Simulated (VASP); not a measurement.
# GaSb (F-43m) in VASP: further runs, part 2 of 2

VASP 6.6.1. Earlier steps stand in the parts before.

### Step 3. Single point, BLYP+D4

This run uses another cell than the first one, of 28.62 Å³/atom, 1.020 times its volume.

Contents of INCAR:

```
PREC     = Accurate       # precision mode
ENCUT    = 520            # plane-wave cutoff, eV
EDIFF    = 1E-6           # SCF threshold, eV
ISMEAR   = -1             # smearing method
SIGMA    = 0.05           # smearing width, eV
LREAL    = F              # projectors in reciprocal space
LASPH    = T              # aspherical terms in the spheres
NELM     = 100            # most SCF steps
ALGO     = Normal         # electronic algorithm
ISIF     = 2              # what is computed and relaxed
LWAVE    = F              # write WAVECAR
LCHARG   = F              # write CHGCAR
GGA      = B5             # functional
ALDAX    = 1.0          
AGGAX    = 1.0          
AGGAC    = 1.0          
ALDAC    = 0.0          
IVDW     = 13             # dispersion correction
VDW_S6   = 1.0          
VDW_S8   = 2.34076671   
VDW_A1   = 0.44488865   
VDW_A2   = 4.0933009    
NBANDS   = 16             # bands
```

Contents of KPOINTS:

```
regular mesh
0
Gamma
  8 8 8
```

Contents of POSCAR:

```
GaSb
1.0
    0.0000000000      3.0590000000      3.0590000000
    3.0590000000      0.0000000000      3.0590000000
    3.0590000000      3.0590000000      0.0000000000
Sb Ga
1 1
Direct
    0.7500000000      0.7500000000      0.7500000000
    0.0000000000      0.0000000000      0.0000000000
```

Potentials or basis: VASP PAW PBE potentials, release 64 (Sb, Ga_d).

Run with:

```bash
> cat potpaw_PBE.64/Sb/POTCAR potpaw_PBE.64/Ga_d/POTCAR > POTCAR
> mpirun -np 1 vasp_std > vasp.out
```

OUTCAR:

```text
PREC = Accurate
   ENCUT = 520
   EDIFF = 1E-6
   ISMEAR = -1
   LREAL = F
   LASPH = T
   NELM = 100
   ISIF = 2
   GGA = B5
   IVDW = 13

 ion  position               nearest neighbor table
   1  0.750  0.750  0.750-   2 2.65   2 2.65   2 2.65   2 2.65
   2  0.000  0.000  0.000-   1 2.65   1 2.65   1 2.65   1 2.65

  LATTYP: Found a face centered cubic cell.
 ALAT       =     6.1180000000

  Lattice vectors:

 A1 = (   0.0000000000,   3.0590000000,   3.0590000000)
 A2 = (   3.0590000000,   0.0000000000,   3.0590000000)
 A3 = (   3.0590000000,   3.0590000000,   0.0000000000)

Analysis of symmetry for initial positions (statically):
=====================================================================
 Subroutine PRICEL returns:
 Original cell was already a primitive cell.

 Routine SETGRP: Setting up the symmetry group for a
 face centered cubic supercell.

 Subroutine GETGRP returns: Found 24 space group operations
 (whereof 24 operations were pure point group operations)
 out of a pool of 48 trial point group operations.

The static configuration has the point symmetry T_d .

Analysis of symmetry for dynamics (positions and initial velocities):
=====================================================================
 Subroutine PRICEL returns:
 Original cell was already a primitive cell.

 Routine SETGRP: Setting up the symmetry group for a
 face centered cubic supercell.

 Subroutine GETGRP returns: Found 24 space group operations
 (whereof 24 operations were pure point group operations)
 out of a pool of 48 trial point group operations.

The dynamic configuration has the point symmetry T_d .

 Subroutine INISYM returns: Found 24 space group operations
 (whereof 24 operations are pure point group operations),
 and found     1 'primitive' translations

----------------------------------------------------------------------------------------

[... 110 lines left out ...]
   IMIX   =      4    mixing-type and parameters
     AMIX     =   0.40;   BMIX     =  1.00
     AMIX_MAG =   1.60;   BMIX_MAG =  1.00
  volume/ion in A,a.u.               =      28.62       193.17
  Fermi-wavevector in a.u.,A,eV,Ry     =   1.113208  2.103657 16.860766  1.239231
  Thomas-Fermi vector in A             =   2.249790
   LORBIT       =      0    0 simple, 1 ext, 2 COOP (PROOUT), +10 PAW based schemes
   GGA     = B5    functional components
   LHFCALC =     F    Hartree Fock is set to
   AEXX    =    0.0000 exact exchange contribution
   IVDW    =    13    specifies the selected vdW correction
   LEPSILON=     F    determine dielectric tensor
   LRPA    =     F    only Hartree local field effects (RPA)
 non-spin polarized calculation
  energy-cutoff  :      520.00
  volume of cell :       57.25
 maximum number of plane-waves:      1572
   NGX = 17   NGY = 17   NGZ = 17

 number of electron      17.9999986 magnetization

 Free energy of the ion-electron system (eV)
  ---------------------------------------------------
  ext. energy  EPLUGINS =         0.00000000
  ---------------------------------------------------
  free energy    TOTEN  =        -6.01017880 eV

  energy without entropy =       -6.00969753  energy(sigma->0) =       -6.00993816

 E-fermi :   5.3449     XC(G=0):  -8.5165

 val. band max:        5.3028186028   @ k =   0.0000   0.0000   0.0000
 cond. band min:       5.6952940305   @ k =   0.5000   0.0000   0.0000
 fundamental gap:      0.3924754277
 Fermi energy:         5.3448968144

 k-point     1 :       0.0000    0.0000    0.0000
  band No.  band energies     occupation
      1      -9.7996      2.00000
      2      -9.7996      2.00000
      3      -9.7996      2.00000
      4      -9.7493      2.00000
      5      -9.7493      2.00000
      6      -6.1846      2.00000
[... 433 lines left out ...]
      3      -9.7829      2.00000
      4      -9.7523      2.00000
      5      -9.7491      2.00000
      6      -4.2281      2.00000
[... 8 lines left out ...]
     15      15.1711      0.00000
     16      15.6021      0.00000

 [... further k-points ...]

------------------------ aborting loop because EDIFF is reached ----------------------------------------

  DFT-D4 for vdW energy calculation

  Edisp (eV):   -1.59007

  FORCE on cell =-STRESS in cart. coord.  units (eV):
  Direction    XX          YY          ZZ          XY          YZ          ZX
  --------------------------------------------------------------------------------------
  -------------------------------------------------------------------------------------
  Total       0.21904     0.21904     0.21904    -0.00000     0.00000    -0.00000
  in kB       6.13012     6.13012     6.13012    -0.00000     0.00000    -0.00000
  external pressure =        6.13 kB  Pullay stress =        0.00 kB

 VOLUME and BASIS-vectors are now :
 -----------------------------------------------------------------------------
  energy-cutoff  :      520.00
  volume of cell :       57.25
      direct lattice vectors                 reciprocal lattice vectors
     0.000000000  3.059000000  3.059000000    -0.163452109  0.163452109  0.163452109
     3.059000000  0.000000000  3.059000000     0.163452109 -0.163452109  0.163452109
     3.059000000  3.059000000  0.000000000     0.163452109  0.163452109 -0.163452109

 POSITION                                       TOTAL-FORCE (eV/Angst)
 -----------------------------------------------------------------------------------
      4.58850      4.58850      4.58850         0.000000      0.000000      0.000000
      0.00000      0.00000      0.00000        -0.000000     -0.000000     -0.000000
 -----------------------------------------------------------------------------------
    total drift:                               -0.000001     -0.000001     -0.000001

  FREE ENERGIE OF THE ION-ELECTRON SYSTEM (eV)
  ---------------------------------------------------
  free  energy   TOTEN  =        -7.6002534127 eV

  energy  without entropy=       -7.5997721375  energy(sigma->0) =       -7.60001278
```

Run time: 18 s. Hardware: 1 thread of AMD EPYC 9R45 (Zen 5), shared host; peak memory 0.15 GiB.

Results:

* Free energy: -7.6003 eV
* Pressure: 0.6 GPa
* Band gap on the k mesh: zero (filled and empty bands touch)
* Dispersion energy per atom: -0.795 eV

Levels at points of the mesh, in eV from the Fermi level:
```csv
k point,band 6,band 7,band 8,band 9,band 10,band 11,band 12,band 13
"(0.00, 0.00, 0.00)",-11.53,-0.16,-0.04,-0.04,-0.04,2.76,2.76,2.76
"(0.50, 0.00, 0.00)",-9.93,-6.40,-1.19,-1.19,0.35,3.77,3.77,6.65
"(0.50, 0.50, 0.00)",-9.10,-6.89,-2.59,-2.59,0.94,1.36,8.57,8.57
```

Caveat: the PAW data sets were made with another functional, which shifts forces and pressure a little; spin-orbit coupling is left out, which moves the levels of the heavy elements; pairwise dispersion overbinds metals, which lowers pressure and volume.

### Step 4. Comparison with measurements

Step 3. Against the measured gap of GaSb, 0.811 eV (direct; 4.2 K; a printed reference work, data compilation), the calculated 0.00 eV is off by -0.81 eV. Spin-orbit coupling on Ga, Sb is left out. The value is that of BLYP+D4 on a finite k mesh, which can miss the band edges, without temperature or zero-point motion. Semilocal functionals fall short of measured gaps as a rule.
